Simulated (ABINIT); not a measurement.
## TiRh in ABINIT: convergence with pawecutdg

TiRh:

```
Rh Ti
1.0
     2.98800    0.00000    0.00000
     0.00000    2.98800    0.00000
     0.00000    0.00000    3.35000
Rh Ti
1 1
Cartesian
  -0.0199 0.0004 0.0289
  1.4587 1.4967 1.7051
```

The cell isn't the ideal one: atoms moved at random, drawn with an rms of 0.05 Å.

- Program: ABINIT 10.8.3 (patched build)
- Task: single point
- Functional: LDA
- Potentials or basis: JTH PAW LDA v2.0
- Cutoff: 435 eV
- k mesh: 8 × 8 × 7
- Occupations: gaussian, width 0.05 eV
- Spin: no spin polarisation

These are the settings of the first run; the series varies pawecutdg, with any setting tied to it.

Hardware: 1 thread of Arm Neoverse V1 (shared host).

```csv
pawecutdg,"energy less the tightest run, at zero smearing (meV/atom)",pressure (GPa),largest force (eV/Å),SCF cycles,CPU time (s),peak memory (GiB)
16 Ha,-0.46,-11.83,0.054,19,130,0.14
19.2,-0.24,-11.84,0.052,20,130,0.14
24,-0.35,-11.81,0.044,20,130,0.15
28.8,-0.19,-11.83,0.052,21,140,0.15
35.2,-0.09,-11.86,0.049,22,150,0.15
43.2,-0.02,-11.84,0.052,22,150,0.16
52.8,0.00,-11.84,0.053,22,150,0.17
```

Against the tightest run, the energy stays within 1 meV/atom from 16 Ha on; the pressure stays within 0.1 GPa from 16 Ha on; the largest force stays within 0.005 eV/Å from 28.8 on. The tightest run that finished is the yardstick and may itself not be fully converged.
